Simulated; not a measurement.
## CdAu, one cell by several methods

```yaml
crystal:
  lattice:
    - [3.36096, 0.00000, 0.00000]
    - [0.00000, 3.36096, 0.00000]
    - [0.00000, 0.00000, 3.36096]
  atoms:
    - { symbol: Cd, position: [0.00000, 0.00000, 0.00000] }
    - { symbol: Au, position: [0.50000, 0.50000, 0.50000] }
```

Atom numbers follow the list: Cd1, Au2.

Structure from Materials Project entry mp-2757 (possibly hypothetical), not relaxed further.

No spin–orbit coupling, which matters for the heavy atoms here.

Levels of theory: DFT, PBE, PAW with the program's default frozen-core files, scalar-relativistic; DFT, PBE, all-electron PAW with datasets made for the crystal, scalar-relativistic; DFT, PBE, all-electron LAPW, scalar-relativistic.

For PAW: a Γ-centred 10×10×10 k mesh, Fermi–Dirac smearing of 0.03 eV, cutoff 420 eV, no spin polarisation. The crystal-made all-electron datasets (AE datasets) take a cutoff of 260 eV at this cell. LAPW targets a basis error of 0.25 meV/atom. The runs share mesh, smearing and spin set-up. Plane-wave (PAW) pressures include the program's estimate of the Pulay term.

Stress and pressure are positive in compression.

Levels count from the Fermi level.

```
                      quantity     PAW  AE datasets    LAPW
                pressure (GPa)    2.29         2.28    2.28
highest filled level at Γ (eV)  -3.607       -3.606  -3.606
  lowest empty level at Γ (eV)   4.758        4.759   4.759
highest filled level at X (eV)  -2.614       -2.614  -2.614
  lowest empty level at X (eV)  10.368       10.368  10.368
highest filled level at M (eV)  -1.531       -1.531  -1.530
  lowest empty level at M (eV)   0.351        0.349   0.349
```

PAW's pressure differs from the LAPW value by about 0.01 GPa or less.

Timing: 3 timed runs behind this (inputs of 2 atoms) needed 9.7 to 26 s of wall time each, on one thread of Intel Xeon Platinum 8488C (Sapphire Rapids). Launch command: `dft run input.yaml --threads 1 --pin off --max-ram 2048MiB --backend cpu --events-out ev --progress --plain --runs-dir out`. The hosts were shared, and the program was a development build.
